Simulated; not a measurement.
Si, DFT, r2SCAN, all-electron LAPW, scalar-relativistic, run on 1 thread of AMD EPYC 7R43 64-Core Processor (Zen 3) on a shared host.

The cell is the one relaxed in the Materials Project (mp-92), not relaxed further here; entries there can be hypothetical.

Command: `dft run input.yaml --threads 1 --pin off --max-ram 2048MiB --backend cpu --events-out ev --progress --plain --runs-dir out`

```yaml
crystal:
  lattice:
    - [-2.3713723045, 2.3713723045, 1.3292653899]
    - [2.3713723045, -2.3713723045, 1.3292653899]
    - [2.3713723045, 2.3713723045, -1.3292653899]
  atoms:
    - { symbol: Si, position: [0.25, 0.75, 0.5] }
    - { symbol: Si, position: [0.5, 0.5, 0.0] }
kpoints:
  mp_grid: { grid: [16, 16, 16] }
scf:
  occupations: { method: fermi_dirac, width: 0.08 }
hamiltonian:
  xc: r2scan
  pseudopotentials: { kind: all_electron, lapw: { basis_error: 0.003 } }
output:
  forces: true
  stress: true
  eigenvalues: true
```

**Question.** How large is the problem that the program sets up?

**Answer.** 349 irreducible k-points, 143 plane waves at Γ, 16 bands.

**Question.** Estimate the wall time and the peak memory.

**Answer.** 16 s of wall time for 6 SCF iterations, with a peak of 0.46 GiB. Times on shared machines scatter by tens of per cent.
